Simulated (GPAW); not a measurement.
## GdZn in GPAW: convergence with smearing width (eV)

GdZn:

```
Gd Zn
1.0
     3.61800    0.00000    0.00000
     0.00000    3.61800    0.00000
     0.00000    0.00000    3.61800
Gd Zn
1 1
Direct
  0.00000 0.00000 0.00000
  0.50000 0.50000 0.50000
```

| Item | Value |
| --- | --- |
| Program | GPAW 26.7.0 |
| Task | convergence study |
| Functional | PBE |
| Potentials or basis | GPAW PAW data sets (gpaw-data 1.2.1) |
| Cutoff | 800 eV |
| Basis | pw |
| k mesh | 6 × 6 × 6 |
| Occupations | gaussian, width 0.5 eV |
| Spin | collinear spin, ferromagnetic start |
| Starting moments | [7.0, 0.0] μB |

These are the settings of the first run; the series varies smearing width (eV), with any setting tied to it.

Hardware: 1 thread of Arm Neoverse V1, with other jobs on the host.

Task: The values tried are 0.5, 0.3, 0.2, 0.15, 0.1, 0.05, 0.025, 0.01, loosest first. From which on does the pressure stay within 0.1 GPa of the tightest run that finished?

Result: From 0.15 on.

| smearing width (eV) | energy less the tightest run, at zero smearing (meV/atom) | pressure (GPa) | largest site moment (μB) | SCF cycles | CPU time (s) | peak memory (GiB) |
| --- | --- | --- | --- | --- | --- | --- |
| 0.5 | 2.01 | -0.02 | 6.88 | 19 | 99 | 0.23 |
| 0.3 | -1.17 | -0.47 | 6.94 | 22 | 110 | 0.23 |
| 0.2 | -1.49 | -0.59 | 6.96 | 23 | 120 | 0.23 |
| 0.15 | -1.34 | -0.63 | 6.97 | 22 | 110 | 0.23 |
| 0.1 | -0.90 | -0.65 | 6.97 | 22 | 110 | 0.23 |
| 0.05 | -0.42 | -0.68 | 6.97 | 22 | 110 | 0.23 |
| 0.025 | -0.18 | -0.71 | 6.98 | 21 | 110 | 0.23 |
| 0.01 | 0.00 | -0.71 | 6.98 | 22 | 110 | 0.23 |

Against the tightest run, the energy stays within 1 meV/atom from 0.1 on; the largest site moment stays within 0.02 μB from 0.2 on. Narrower smearing needs a denser k mesh, so at a fixed mesh the narrowest width isn't the most accurate. The tightest run that finished is the yardstick and may itself not be fully converged.

Caveat, for the tightest run too: one-centre terms of the f shell are cut off. The state reached can hang on the start; a lower one may exist.
